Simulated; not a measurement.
CuCl2: the effect of functional

Crystal: CuCl2.

```
Cu Cl
1.0
    -2.25486    2.25486    6.85990
     2.25486   -2.25486    6.85990
     2.25486    2.25486   -6.85990
Cu Cl
1 2
Direct
  0.00000 0.00000 0.00000
  0.00000 0.50000 0.50000
  0.50000 0.00000 0.50000
```

Measurements of this composition are mostly on another form, of space group No. 12.

Alike in all runs:

- Program: an electronic-structure code
- Task: band structure
- Potentials or basis: built-in PAW
- k mesh: 8 × 8 × 8
- Occupations: fermi-dirac, width 0.05 eV
- Spin: no spin polarisation

```tsv
functional	cutoff	pressure (GPa)
LDA	420 eV (not typed: the program's choice for these potentials)	-1.9
PBEsol	420 eV (not typed: the program's choice for these potentials)	?
RPBE	420 eV (not typed: the program's choice for these potentials)	1.2
revPBE	420 eV (not typed: the program's choice for these potentials)	1.0
BLYP	420 eV (not typed: the program's choice for these potentials)	1.5
r2SCAN	500 eV (not typed: the program's choice for these potentials)	-0.3
```

**Question.** What does the run with functional PBEsol give?

**Answer.** Pressure -0.9 GPa.

Caveats: an odd number of electrons without spin polarisation forces a metal; a magnetic or distorted state may lie lower; the run has no spin polarisation; the PAW data sets come from PBE, with cores solved anew for the run's functional, which leaves a small shift of forces and pressure.

Runs at the PBE level aren't shown here.

Wall times with 3 atoms in the input: LDA band structure, 9.4 s; PBEsol band structure, 9.4 s; revPBE band structure, 9.8 s; BLYP band structure, 10 s; RPBE band structure, 13 s; r2SCAN band structure, 24 s. They ran on 2 threads of Arm Neoverse V2. This isn't a like-for-like benchmark. The hosts were shared, so the times are rough. The program was a development build.
